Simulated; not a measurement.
# PtS: the effect of functional

Crystal: PtS.

```
Pt S
1.0
     3.42313    0.00000    0.00000
     0.00000    3.42313    0.00000
     0.00000    0.00000    5.99144
Pt S
2 2
Cartesian
  0.0000 1.7116 0.0000
  1.7116 0.0000 2.9957
  0.0000 0.0000 1.4979
  0.0000 0.0000 4.4936
```

The cell comes from a database or a generator and needn't be the stable form of this composition.

The cell isn't the ideal one: volume scaled by 0.94.

Alike in all runs:

```yaml
Program: an electronic-structure code
Task: single point
Potentials_or_basis: all-electron LAPW, scalar-relativistic
Basis_error_allowed: 0.002 eV/atom
k_mesh: 8 × 8 × 5
Occupations: fermi-dirac, width 0.05 eV
Spin: no spin polarisation
```

| functional | cutoff | gap on the mesh (eV) | pressure (GPa) |
| --- | --- | --- | --- |
| LDA | 297 eV (chosen from the basis error) | 0.71 | 4.2 |
| PBEsol | 296 eV (chosen from the basis error) | 0.75 | 7.5 |
| r2SCAN | 296 eV (chosen from the basis error) | ? | ? |

Q: What does the run with functional r2SCAN give?

A: gap on the mesh 1.12 eV; pressure 11.0 GPa.

Caveats: spin-orbit coupling is left out, which moves the levels of the heavy elements; an odd mesh through Γ misses points on the zone boundary, where band edges often lie.

Wall time of the runs with 4 atoms in the input: LDA single point, 27 s; PBEsol single point, 28 s; r2SCAN single point, 30 s. They ran on 2 threads of Arm Neoverse V2. The times give a sense of scale, and aren't a controlled comparison. The hosts were shared, so the times are rough. The program was a development build.
